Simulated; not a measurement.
## Cu3Pt: frozen-core PAW against all-electron methods

```
Cu Pt
1.0
     3.71000    0.00000    0.00000
     0.00000    3.71000    0.00000
     0.00000    0.00000    3.71000
Cu Pt
3 1
Direct
  0.00000 0.50000 0.50000
  0.50000 0.00000 0.50000
  0.50000 0.50000 0.00000
  0.00000 0.00000 0.00000
```

Atom numbers follow the list: Cu1, Cu2, Cu3, Pt4.

The cell is COD entry 5910117, as deposited and not checked against the literature; nothing was relaxed. It differs from other determinations.

Spin polarisation is left out, and whether a magnetic state lies lower isn't shown here.

Spin–orbit coupling is left out, though it moves levels of the heavy atoms by tenths of an eV or more.

Levels of theory: DFT, PBE, PAW with the program's default frozen-core files, scalar-relativistic; DFT, PBE, all-electron LAPW, scalar-relativistic.

For PAW: a Γ-centred 11×11×11 k mesh, Fermi–Dirac smearing of 0.05 eV, cutoff 420 eV, no spin polarisation. LAPW targets a basis error of 1 meV/atom. The runs share mesh, smearing and spin set-up. Plane-wave (PAW) pressures include the program's estimate of the Pulay term.

Stress and pressure are positive in compression.

Levels count from the Fermi level.

PAW results:

```
                      quantity     PAW
                pressure (GPa)    2.54
highest filled level at M (eV)  -0.031
  lowest empty level at M (eV)   0.840
highest filled level at X (eV)  -0.127
  lowest empty level at X (eV)   6.674
```

**Question.** What does all-electron LAPW give for the same quantities?

**Answer.** 
| quantity | LAPW |
| --- | --- |
| pressure (GPa) | 2.53 |
| highest filled level at M (eV) | -0.031 |
| lowest empty level at M (eV) | 0.839 |
| highest filled level at X (eV) | -0.126 |
| lowest empty level at X (eV) | 6.673 |

Of two timed runs behind this (inputs of 4 atoms), the shorter needed 58 s of wall time and the longer 3.2 min, on one thread (processor not recorded). The program was a development build.
